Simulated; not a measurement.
Here is an input file for CaSi2, space group P6/mmm. Write the same calculation for the Python package.

```yaml
crystal:
  lattice:
    - [4.10270828, 0.0, 0.0]
    - [-2.05135414, 3.5530496, 0.0]
    - [0.0, 0.0, 4.21125]
  atoms:
    - { symbol: Ca, position: [0.0, 0.0, 0.0] }
    - { symbol: Si, position: [0.3333333333333333, 0.6666666666666666, 0.5] }
    - { symbol: Si, position: [0.6666666666666666, 0.3333333333333333, 0.5] }
accuracy: low
basis:
  ecutwfc: 530.0
kpoints:
  mp_grid:
    grid: [7, 7, 6]
    shift: [0.0, 0.0, 0.5]
hamiltonian:
  xc: pbesol
scf:
  convergence:
    dr2_threshold: 1.0e-06
  lower_state_search: "off"
  occupations:
    method: methfessel_paxton
    width: 0.1
output:
  eigenstates:
    nscf_kmesh:
      grid: [10, 10, 8]
    de_dk: true
```

The cells in order, each with its output:

**Cell 1**
```python
import dft as az
import numpy as np

vectors = np.array([
    [4.10270828, 0.0, 0.0],
    [-2.05135414, 3.5530496, 0.0],
    [0.0, 0.0, 4.21125],
])
xtal = (
    az.Lattice.of(vectors)
    .atom("Ca", [0.0, 0.0, 0.0])
    .atom("Si", [1 / 3, 2 / 3, 0.5])
    .atom("Si", [2 / 3, 1 / 3, 0.5])
)
```

**Cell 2**
```python
job = xtal.calculation()
job = job.functional("pbesol").basis(530)
job = job.accuracy("low")
job = job.kpoints(7, 7, 6, center="monkhorst-pack")
job = job.occupations("Methfessel-Paxton", width=0.1)
job = job.scf(tolerance=1e-06, lower_state_search="off")
job = job.eigenstates(nscf_kmesh=(10, 10, 8), level_slopes=True)
surface = job.run().fermi_surface().to_plain()
for way, reading in surface.items():
    if reading:
        rho_lambda = [f"{v:.3e}" for v in reading["resistivity_times_mean_free_path_ohm_m2"]]
        print(f"{way:24s} area {reading['spin_summed_area_per_ang2']:8.3f} 1/A^2  rho*lambda (ohm m^2) {rho_lambda}")
```
Output:
```text
DeckWarning: scf.convergence.dr2_threshold = 1e-6 eV is looser than 1e-11 eV, the default for `output.eigenstates.de_dk` on PAW and all-electron files: empty levels that such a close leaves unsettled can have slopes far off; leave scf.convergence.dr2_threshold unset, or set it to the tightest value that every SCF of the run reaches
by_tetrahedra            area   27.585 1/A^2  rho*lambda (ohm m^2) ['8.416e-16', '8.416e-16', '3.026e-15']
by_slopes                area   26.250 1/A^2  rho*lambda (ohm m^2) ['9.045e-16', '9.045e-16', '2.742e-15']
on_every_second_point    area   11.532 1/A^2  rho*lambda (ohm m^2) ['2.087e-15', '2.087e-15', '5.771e-15']
```

Reading the output:
- The settings weren't tested for convergence.
- The mesh is modest for a metal, so energies can be off by several to tens of meV an atom and pressures by half a GPa or more; differences at equal mesh fare better.
- This cell is a computed structure, which may not be the phase found in nature.
- Warnings are shown shortened and without file and line.
- The three readings differ by the mesh error.
- Timing: 4.8 s on 1 thread of Arm Neoverse V1, with other jobs on the host, peak memory 0.38 GiB.

(Lines on the test bed's own set-up are left out of the output.)
